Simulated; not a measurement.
# Hf: a slab and its surfaces, (0001), 6 layers

What do the surfaces of Hf (0001), 6 layers cost, and how tightly do they hold an electron? Methods of the runs shown: LAPW. Companion runs by PAW are cited. Its runs: bulk in the slab's orientation (LAPW); the reference run (LAPW); atoms relaxed (LAPW); vacuum of 13 Å (LAPW).

Program: an electronic-structure code. Level of theory: DFT, PBE, all-electron LAPW, scalar-relativistic. These are calculated values, not measurements.

**What is known from experiment.**

The Raman-active E2g phonon at Γ lies at 85 cm⁻¹ at room temperature and atmospheric pressure, measured on a plate cut from a single crystal of 99.8% purity [1]. The source finds it close to the TO mode energy from neutron scattering [1].

For metallic hafnium, XPS with Al Kα radiation places the 4f7/2 level at 14.35 ± 0.05 eV, referenced to Ag 3d5/2 at 368.27 eV; the same paper quotes an earlier 14.31 eV [4]. A Hf(0001) substrate beneath a HfTe₅ film, measured with synchrotron light, gives 14.29 eV for 4f7/2 and 15.96 eV for 4f5/2 [3], a splitting of 1.67 eV. A calculation without spin-orbit coupling yields a single 4f level, to be compared with the weighted mean of this doublet, about 0.7 eV deeper than 4f7/2.

The superconducting transition temperature at atmospheric pressure is 0.128 K, quoted from earlier work [1]. In evaporated films on silicon, resistance appears on heating at 87 mK (60 nm) and 140 mK (97 nm) for a 99.95% source, and at 111 mK (100 nm) for a 99.9% source [2]. A 100 nm film on sapphire from the latter source gives 125 mK, and a 115 nm film on silicon has a critical temperature of 166.5 mK [2].

Two earlier X-ray diffraction experiments put the onset of the α to ω transition on compression at 45.8 GPa and, at room temperature, above 50.6 GPa [1]. Nonhydrostatic stress has been proposed as affecting the lower value [1]. Both show wide hysteresis [1], so neither onset is an equilibrium pressure.

The room-temperature resistivities, 6.7 × 10⁻⁷ Ω m for the 60 nm film and 6.9 × 10⁻⁷ Ω m for the 115 nm film [2], are doubtful as values for hafnium itself, being about twice the usual bulk figure. The normal-state resistivity of the thicker film at 20 mK is still about half its room-temperature value [2], a sign of strong defect or impurity scattering.

Sources

[1] "Phonon mode softening and elastic properties of hafnium under pressure" (2018, arXiv:1802.07531)
[2] "Investigation of Hafnium Thin Films for Design of TES Microcalorimeters" (2023, doi:10.3390/ma17010222)
[3] "Spontaneous Formation of a Superconductor-Topological Insulator-Normal Metal Layered Heterostructure" (2020, arXiv:2004.02742)
[4] "Hafnium silicide formation on Si(001)" (2002, arXiv:cond-mat/0202360)

The runs below aren't set against these values.

## 1. The system as given

The structure is hexagonal, space group P6_3/mmc (No. 194). Conventional cell: a = 3.203 Å, b = 3.203 Å, c = 5.073 Å, α = 90.00°, β = 90.00°, γ = 120.00°. Around Hf (site symmetry -6m2) lie 12 Hf at 3.14 to 3.20 Å.

Structure file:

```
CELL_PARAMETERS angstrom
1.60161 -2.77408 0.00000
1.60161 2.77408 0.00000
0.00000 0.00000 5.07296
ATOMIC_POSITIONS crystal
Hf 0.66667 0.33333 0.25000
Hf 0.33333 0.66667 0.75000
```

Atoms are numbered in the order of the input: Hf1, Hf2.

## 2. Bulk in the slab's orientation, LAPW

input.yaml

```yaml
crystal:
  lattice:
    - [1.601614216, -2.7740771961, 0.0]
    - [1.6016142159, 2.7740771961, 0.0]
    - [0.0, 0.0, 5.0729617522]
  atoms:
    - { symbol: Hf, position: [0.666666667, 0.333333333, 0.25] }
    - { symbol: Hf, position: [0.333333333, 0.666666667, 0.75] }
kpoints:
  mp_grid: { grid: [12, 12, 7] }
scf:
  occupations: { method: fermi_dirac, width: 0.1 }
hamiltonian:
  xc: pbe
  pseudopotentials: { kind: all_electron, lapw: { basis_error: 0.001 } }
output:
  forces: true
  stress: true
  eigenvalues: true
```

On the command line:

```bash
> dft run input.yaml --threads 2 --pin off --max-ram 4096MiB --backend cpu --events-out ev --progress --plain --runs-dir out
```

Output, cut to the lines that bear on the results:

```text
LAPW: plane waves up to 7.445 Å⁻¹, error target 1.0e-3 eV per atom; small_component_spin mean_spin; Hf in spheres of 1.570 Å, 36 of its electrons in bands, Dirac shells []
[...]
Pseudopotentials: kind: all_electron
Pseudopotential: Hf, LAPW, valence charge 36, Koelling and Harmon's equation, gaussian nucleus
Functional definition: PBE
[...]
Crystal: 2 atoms, lattice volume = 45.078 Å³
Basis set: ecut = 211.17427267730534 eV, 313 PW (Γ), exchange–correlation at level 2
Bands: 44, of which v1, the nominal top of the filled ones, is band 36 counted from 1 (35 counted from 0)
Symmetry: 24 space group operations
Space group: P63/mmc (ITA 194), of the structure as read, at distance tolerance 3.6e-5 Å
[...]
SCF iter   9: F=-820500.517319 eV  HF=-820500.517319 eV  |F-HF|=1.65e-8  |Δ(HF+E_count)|=   5.34e-8  Δρ=1.04e-5  dr2=5.57e-8  ethr=6.60e-10  ⟨swp⟩=2.0  Hψ=10058  notcnv=0
[...]
SCF converged after 9 iterations
Free energy (F): -820500.517319 eV
[...]
E sigma→0 (E₀):  -820500.489132 eV
Entropy (-TS):   -0.056374 eV (-28.187 meV/atom)
Fermi energy:    20.042644 eV
[...]
--- Forces (eV/Å), atoms counted from 1 ---
  atom   1  Hf    -0.00000000     0.00000000     0.00000000
  atom   2  Hf     0.00000000     0.00000000     0.00000000
[...]
--- Stress (GPa, compression-positive) ---
        0.069946      -0.000000       0.000000
       -0.000000       0.069946      -0.000000
        0.000000      -0.000000       0.051723
  P = ⅓ Tr σ = 0.0639 GPa (0.639 kbar)
--- Band table (eV; the first three rows and the last of 76) ---
[...]
```

Wall time 30 s (2 threads of AMD EPYC 7R43 (Zen 3), shared host); peak memory 0.45 GiB.

This run gives: pressure 0.06 GPa; no gap.

## 3. The slab as cut

The slab cell holds 6 atoms: a = 3.203 Å, b = 3.203 Å, c = 28.682 Å, α = 90.00°, β = 90.00°, γ = 120.00°.

(Part 1 of 3 ends here.)
